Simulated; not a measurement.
# Property card for MoIr

The calculation used DFT r2SCAN, scalar-relativistic, plane waves, PAW.

Cutoff 500 eV; k points 10×16×10 on the computed 4-atom cell (Γ-centred); Gaussian smearing, width 0.10 eV; no spin polarisation.

The structure is relaxed at this level of theory with its symmetry kept. Whether it is the stable form of this composition wasn't checked.

```
Mo Ir
1.0
     4.43254    0.00000    0.00000
     0.00000    2.75768    0.00000
     0.00000    0.00000    4.81906
Mo Ir
2 2
Direct
  0.25000 0.00000 0.17048
  0.75000 0.00000 0.82952
  0.25000 0.50000 0.67546
  0.75000 0.50000 0.32454
```

```
Space group                                                       : Pmma (No. 51)
Volume per atom                                                   : 14.73 Å³
Formation energy from the elements' standard states (uncorrected) : -0.339 eV/atom
Generalised Kohn–Sham band gap                                    : none (metal)
Density of states at the Fermi level                              : 2.60 states/eV per cell
Löwdin character within 0.5 eV of the Fermi level                 : Mo 4d 56 %, Ir 5d 31 %, unprojected 6 %
Bulk modulus                                                      : 330 GPa
Its pressure derivative                                           : 4.6
Bader charges (e)                                                 : Mo (2 in the cell) 0.86, Ir (2 in the cell) -0.86
```

Spin-orbit coupling is left out, which matters for the bands of heavy elements.

Cost: 8 of the runs behind this needed 5.8 s to 6 min of wall time each (median 2.9 min), on 1 to 4 threads (processor not recorded). Among them: r2SCAN single point, 2.7 min on one thread; r2SCAN fixed-volume relaxation (4 runs), 2.7 to 3.3 min each on one thread; r2SCAN cell relaxation, 6 min on one thread. The times give a sense of scale, and aren't a controlled comparison. The program was a development build.
